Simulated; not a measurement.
## Gradients around a point defect in SiO2 with an O vacancy

Defect: an O vacancy, cell charge +2, 35 atoms; a supercell of SiO2 (space group I-43m) built from a computed structure from the Materials Project (it need not be an observed phase), with the ions relaxed around the defect (PBE).

Space group Cm (No. 8); a = 12.6105, b = 12.6105, c = 8.9170 Å.

```csv
site,Wyckoff,site symmetry,x,y,z
Si1,4b,1,0.1312,0.1224,0.5008
Si2,4b,1,0.1214,0.6249,0.0001
Si3,4b,1,0.8846,0.1722,0.4970
Si4,4b,1,0.8753,0.6234,0.9979
Si5,4b,1,0.2438,0.2446,0.2413
Si6,4b,1,0.7472,0.2546,0.7589
O13,2a,m,0.8593,0.5000,0.0408
O14,4b,1,0.1558,0.3112,0.1521
O15,4b,1,0.1626,0.8003,0.6378
O18,2a,m,0.6528,0.5000,0.5425
O19,2a,m,0.1412,0.5000,0.0285
O20,4b,1,0.8363,0.6951,0.1396
O21,4b,1,0.8450,0.1959,0.6601
O24,4b,1,0.0012,0.1344,0.4720
O25,4b,1,0.9984,0.6509,0.9619
O26,4b,1,0.1947,0.3367,0.8593
O27,4b,1,0.6895,0.3452,0.3467
O28,4b,1,0.8027,0.3488,0.8513
O29,4b,1,0.3072,0.3273,0.3594
```

One atom of each set is listed; the run and its k-mesh use a cell of 35 atoms with edges of 8.92, 8.92, 8.92 Å.

The vacancy sits at fractional position (0.3529, 0.5000, 0.5155).

The numbers come from a DFT calculation (PBE, plane waves and PAW, scalar-relativistic, 420 eV cutoff, Γ-centred 2×2×2 k-points, Fermi–Dirac smearing 0.01 eV, cell charge +2).

C_Q = eQV_zz/h, which is 24.18 MHz for Q = 1 b and V_zz = 10²¹ V/m²; η = (V_xx − V_yy)/V_zz.

Moments used: Q(17O) = -25.58 mb. A dash for C_Q marks nuclei without such a moment.

The last gradient column comes from a run on the pure host: its own cell of 18 atoms at the same lattice, PBE, 4×4×4 k-points, ions relaxed with PBE. Small differences can come from the two k-meshes.

**Question.** What gradients do the nuclei at and around the defect feel?

**Answer.** The run is not spin-polarised.

```csv
site,atoms alike,distance (Å),to the next image (Å),V_zz (10²¹ V/m²),η,C_Q (MHz),V_zz (η) in the pure host
Si3,2,2.21,7.21,11.83,0.01,–,-0.78 (0.00)
O24,2,2.55,6.41,10.28,0.45,-6.36,10.09 (0.12)
O29,2,2.65,7.20,9.65,0.70,-5.97,10.09 (0.12)
O21,2,2.79,7.41,9.33,0.37,-5.77,10.09 (0.12)
O18,1,3.79,6.80,9.82,0.21,-6.08,10.09 (0.12)
Si1,2,3.84,5.52,2.69,0.28,–,-0.78 (0.00)
Si4,2,6.41,6.63,1.03,0.49,–,-0.78 (0.00)
O13,1,7.53,7.59,9.71,0.17,-6.01,10.09 (0.12)
```

The nearest sites are listed, then the nearest (where missing) and the farthest of each element: 8 of 19 sites, with |V_zz| up to 10.14 on the others.

Against the pure host, among the host's own atoms, the gradient tensor moves most on Si3 at 2.21 Å, by 11.73 along its most changed direction (V_zz from -0.78 to 11.83, now along another axis); on O13, the farthest listed (7.53 Å), it moves by 0.65. On Si3, Si1 and Si4 the largest value lies along another axis than in the host, so the two V_zz can't be compared directly.

The defect repeats with the cell of 35 atoms, so it feels its images. Si4 and O13 lie about as near to a second image as to the first, so V_zz and η there (zeros too) aren't those beside a lone defect. A uniform background compensates the cell's charge.

The relaxation (10 steps) took 5.3 min of wall time (5.4 min of CPU time) and 1.1 GiB at its peak, on 1 thread of Arm Neoverse V1 (aarch64; 8 cores open to the job, memory cap 3.0 GiB, no GPU), a shared host with a load of 0.3 a core.
